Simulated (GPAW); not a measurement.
An input for GPAW 26.7.0 (RbCl):

The input run.py:

```python
from ase.io import read, write
from ase.optimize import LBFGS
from ase.units import Bohr
from gpaw import GPAW, PW, setup_paths
from gpaw.elf import elf_from_dft_calculation

setup_paths.insert(0, '.')

atoms = read('POSCAR')

calc = GPAW(mode=PW(1100),
            xc='PBE',
            kpts={'size': (4, 4, 4), 'gamma': True},
            occupations={'width': 0.0},
            setups='sg15',
            nbands=-8,
            convergence={'density': 1e-05, 'forces': 0.0001},
            charge=0.1,
            maxiter=50,
            txt='gpaw.txt')
atoms.calc = calc
opt = LBFGS(atoms, trajectory='relax.traj', logfile='-')
done = opt.run(fmax=0.02, steps=60)
calc.write('gs.gpw')
write('result.traj', atoms)
print('Converged:', done)
print('Cell:', atoms.cell.cellpar().round(4))
print('Volume:', round(atoms.get_volume(), 4))
print(atoms.get_scaled_positions().round(5))

# fields on the real-space grid
write('density.cube', atoms, data=calc.get_pseudo_density() * Bohr**3)
write('potential.cube', atoms, data=calc.get_electrostatic_potential())
write('elf.cube', atoms, data=elf_from_dft_calculation(calc).data)
```

Contents of POSCAR:

```
RbCl
1.0
    0.0000000000      3.2740000000      3.2740000000
    3.2740000000      0.0000000000      3.2740000000
    3.2740000000      3.2740000000      0.0000000000
Rb Cl
1 1
Direct
    0.0057320000      0.0225610000     -0.0139280000
    0.4864120000      0.4992090000      0.4886870000
```

Potentials or basis: SG15 ONCV 1.2, pw.

Command:

```sh
$ OMP_NUM_THREADS=1 python run.py
```

Q: Does this run start?

A: The run stopped without a result. It printed:

gpaw.txt:

```text
__  _  _
 | _ |_)|_||  |
 |__||  | ||/\| - 26.7.0

Input parameters:
  mode=PW(ecut=1100.0),
  charge=0.1,
  convergence={'density': 1e-05, 'forces': 0.0001},
  kpts=MonkhorstPack(size=(4, 4, 4), gamma=True),
  maxiter=50,
  nbands=-8,
  occupations=Occupations(width=0.0),
  setups={'default': 'sg15'},
  xc=XC(name='PBE')
```

On the terminal:

```text
Traceback (most recent call last):
  File "run.py", line 23, in <module>
[... 29 lines left out ...]
  File "setup.py", line 256, in calculate_initial_occupation_numbers
ValueError: Bad basis for Rb
```

The PBE relaxation behind this (2 atoms in its input) lasted 0.73 s of wall time on one thread of Arm Neoverse V2. The host was shared with other jobs.
